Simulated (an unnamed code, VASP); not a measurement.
# Two plane-wave programs on ZrB

The input INCAR:

```
SYSTEM = ZrB
ALGO = Fast
EDIFF = 1E-6
ENCUT = 520
GGA = PE
ISIF = 2
ISMEAR = 0
LASPH = .True.
LCHARG = .False.
LREAL = .False.
LWAVE = .False.
NBANDS = 14
NELM = 80
PREC = Accurate
SIGMA = 0.1
```

KPOINTS

```
k-points
0
Gamma
  14 14 14
  0 0 0
```

POSCAR

```
ZrB
1.0
    0.0000000000      2.3250000000      2.3250000000
    2.3250000000      0.0000000000      2.3250000000
    2.3250000000      2.3250000000      0.0000000000
Zr B
1 1
Direct
    0.0000000000      0.0000000000      0.0000000000
    0.5401784946      0.4640408602      0.5228494624
```

Input for the unnamed code:

```yaml
crystal:
  lattice:
    - [0.0, 2.325, 2.325]
    - [2.325, 0.0, 2.325]
    - [2.325, 2.325, 0.0]
  atoms:
    - { symbol: Zr, position: [0.0, 0.0, 0.0] }
    - { symbol: B, position: [0.5401784946, 0.4640408602, 0.5228494624] }
basis:
  ecutwfc: 420
kpoints:
  mp_grid: { grid: [14, 14, 14] }
hamiltonian:
  xc: pbe
scf:
  occupations: { method: gaussian, width: 0.1 }
output:
  forces: true
  stress: true
  eigenvalues: true
```

Change from the starting cell: one atom moved.

Alike in both runs: task single point; functional PBE; k mesh 14 × 14 × 14; occupations gaussian, width 0.1 eV; no spin polarisation.

```csv
,VASP,unnamed code
version,VASP 6.6.1,unnamed code
potentials or method,"VASP PAW PBE potentials, release 64 (Zr_sv, B)","scalar-relativistic, plane waves, PAW"
plane-wave cutoff (eV),520,420
valence electrons in the cell,15,15
```

```tsv
	VASP	unnamed code	unnamed code less VASP
gap on the k mesh at the Fermi level (eV)	none	none	-
rms of the force components (eV/Å)	0.943	0.941	-0.0018
```

Atom by atom the forces differ by 0.002 eV/Å (rms over components). A gap of «none» marks a metal or a gap that the smearing closes.

Caveats: forces of over 1 eV/Å show positions far from the minimum, so gaps and moduli don't describe the material at rest.
